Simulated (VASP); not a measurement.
A run of VASP 6.6.1:

Contents of INCAR:

```
SYSTEM = ZrSiO4
PREC = Accurate
ENCUT = 520
EDIFF = 1E-6
ISMEAR = 0
SIGMA = 0.1
LREAL = .FALSE.
LASPH = .TRUE.
NELM = 60
ALGO = Normal
ISIF = 2
LWAVE = .FALSE.
LCHARG = .FALSE.
GGA = RP
```

File KPOINTS:

```
regular mesh
0
G
  6 6 6
  0 0 0
```

The input POSCAR:

```
ZrSiO4
1.0
   -3.3035000000      3.3035000000      2.9910000000
    3.3035000000     -3.3035000000      2.9910000000
    3.3035000000      3.3035000000     -2.9910000000
Zr Si O
2 2 8
Direct
    0.0000000000      0.0000000000      0.0000000000
    0.7500000000      0.2500000000      0.5000000000
    0.5000000000      0.5000000000      0.0000000000
    0.2500000000      0.7500000000      0.5000000000
    0.6797000000      0.4958000000      0.8161000000
    0.2458000000      0.9297000000      0.3161000000
    0.6797000000      0.8636000000      0.1839000000
    0.6136000000      0.9297000000      0.6839000000
    0.0703000000      0.3864000000      0.3161000000
    0.5042000000      0.3203000000      0.1839000000
    0.0703000000      0.7542000000      0.6839000000
    0.1364000000      0.3203000000      0.8161000000
```

Potentials or basis: VASP PAW PBE potentials, release 64 (Zr_sv, Si, O).

Command:

```sh
$ cat potpaw_PBE.64/Zr_sv/POTCAR potpaw_PBE.64/Si/POTCAR potpaw_PBE.64/O/POTCAR > POTCAR
$ mpirun -np 1 vasp_std > vasp.out
```

Hardware: 1 thread of Intel(R) Xeon(R) 6975P-C (Granite Rapids) (shared host).

Question: Estimate the wall time of this run.

Answer: Wall time 100 s on 1 thread of Intel(R) Xeon(R) 6975P-C (Granite Rapids), on a shared host, peak memory 0.34 GiB. Counts: scf iterations 15, k points 30.
